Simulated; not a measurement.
Strain and field gradients in Te₄Mo₃

Cell: a refined structure from the COD, ions relaxed with PBE at fixed cell.

```
Te Mo
1.0
     5.08950    2.93842    3.89133
    -5.08950    2.93842    3.89133
     0.00000   -5.87685    3.89133
Te Mo
8 6
Direct
  0.29278 0.29278 0.29278
  0.70722 0.70722 0.70722
  0.87596 0.61823 0.24749
  0.24749 0.87596 0.61823
  0.61823 0.24749 0.87596
  0.12404 0.38177 0.75251
  0.75251 0.12404 0.38177
  0.38177 0.75251 0.12404
  0.95618 0.25908 0.08046
  0.08046 0.95618 0.25908
  0.25908 0.08046 0.95618
  0.04382 0.74092 0.91954
  0.91954 0.04382 0.74092
  0.74092 0.91954 0.04382
```

Sites (sets of like atoms) are named by element and the number of their first atom in this list.

All values are calculated (DFT, PBE, plane waves and PAW, scalar-relativistic, 420 eV cutoff, Γ-centred 5×5×5 k-points, Fermi–Dirac smearing 0.05 eV), not measured.

The cell is stretched along z (the third Cartesian axis of the run's cell), x and y held, and the ions relax again each time.

| strain along z (%) | Te1: V along z (10²¹ V/m²) | Te3: V along z (10²¹ V/m²) | Mo: V along z (10²¹ V/m²) |
| --- | --- | --- | --- |
| -3 | ? | ? | ? |
| -2 | -7.75 | -8.55 | -1.20 |
| -1 | -8.19 | -9.18 | -1.14 |
| 0 | -8.63 | -9.56 | -1.09 |
| +1 | -8.95 | -9.92 | -1.06 |
| +2 | -9.37 | -10.27 | -1.01 |
| +3 | -9.70 | -10.55 | -0.98 |

(1) Estimate the row at -3 % from the others.

## Answers

(1) Te1: -7.17; Te3: -7.94; Mo: -1.26. Worked for Te1: a straight line through the other 6 rows has a slope of -0.389 × 10²¹ V/m² per per cent of strain and gives -7.40 at -3 %, against -7.17 from the run; over all rows the step per per cent runs from -0.58 at the compressed end to -0.33 at the stretched end, so the response isn't a straight line. Worked for Te3: a straight line through the other 6 rows has a slope of -0.390 × 10²¹ V/m² per per cent of strain and gives -8.31 at -3 %, against -7.94 from the run; over all rows the step per per cent runs from -0.60 at the compressed end to -0.28 at the stretched end, so the response isn't a straight line.

The run finds no gap above 0.1 eV (a metal, or nearly one), so the gradients can move by 10 % or more with the k-mesh. Without spin–orbit coupling the gradients at and beside Te can be off by some per cent, at some sites by more.

Cost: 7 timed runs behind this (inputs of 14 atoms) took 20 to 36 s of wall time each (median 29 s), on 4 threads of Intel Xeon 6975P-C (Granite Rapids). Launch command: `dft run input.yaml --threads 4 --pin off --max-ram 8192MiB --backend cpu --events-out ev --progress --plain --runs-dir out`. The hosts were shared with other jobs. The program was a development build.
